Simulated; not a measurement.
Crystal: SnS.

```
Sn S
1.0
     0.00000    3.26514    3.26514
     3.26514    0.00000    3.26514
     3.26514    3.26514    0.00000
Sn S
1 1
Direct
  0.00000 0.00000 0.00000
  0.25000 0.25000 0.25000
```

Measurements of this composition are mostly on another form, of space group No. 62.

```yaml
Program: an electronic-structure code
Task: relaxation of cell and atoms
Functional: HF
Potentials_or_basis: built-in PAW
Cutoff: "420 eV (not typed: the program's choice for these potentials)"
k_mesh: 4 × 4 × 4
Occupations: fermi-dirac, width 0.05 eV
Spin: no spin polarisation
```

At the start: volume 34.81 Å³/atom.

Question: How do energy, volume and symmetry change on relaxing?

Answer: It ends after 5 steps and the volume is 37.67 Å³/atom (+8.2 %); space group F-43m (No. 216, to 0.05 Å).

The path:
| step | energy change (eV) | largest force (eV/Å) | volume (Å³) |
| --- | --- | --- | --- |
| 1 | 0.0000 | 0.0000 | 69.62 |
| 2 | -0.0406 | 0.0000 | 78.11 |
| 3 | -0.0522 | 0.0000 | 75.63 |
| 4 | -0.0525 | 0.0000 | 75.35 |
| 5 | -0.0550 | 0.0000 | 75.35 |

Final structure:
```yaml
crystal:
  lattice:
    - [0.00000, 3.35230, 3.35230]
    - [3.35230, 0.00000, 3.35230]
    - [3.35230, 3.35230, 0.00000]
  atoms:
    - { symbol: Sn, position: [0.00000, 0.00000, 0.00000] }
    - { symbol: S, position: [0.25000, 0.25000, 0.25000] }
```

Caveat: the plane-wave basis is chosen anew once the cell has moved, so the energies of steps on either side of that aren't comparable; the PAW data sets come from PBE, with cores solved anew for the run's functional, which leaves a small shift of forces and pressure.

Cost: the HF cell relaxation behind this (2 atoms in its input) needed 76 s of wall time on one NVIDIA H100 GPU, with 2 threads of AMD EPYC 7R13 (Zen 3). The host was shared, so the time is rough. The program was a development build.
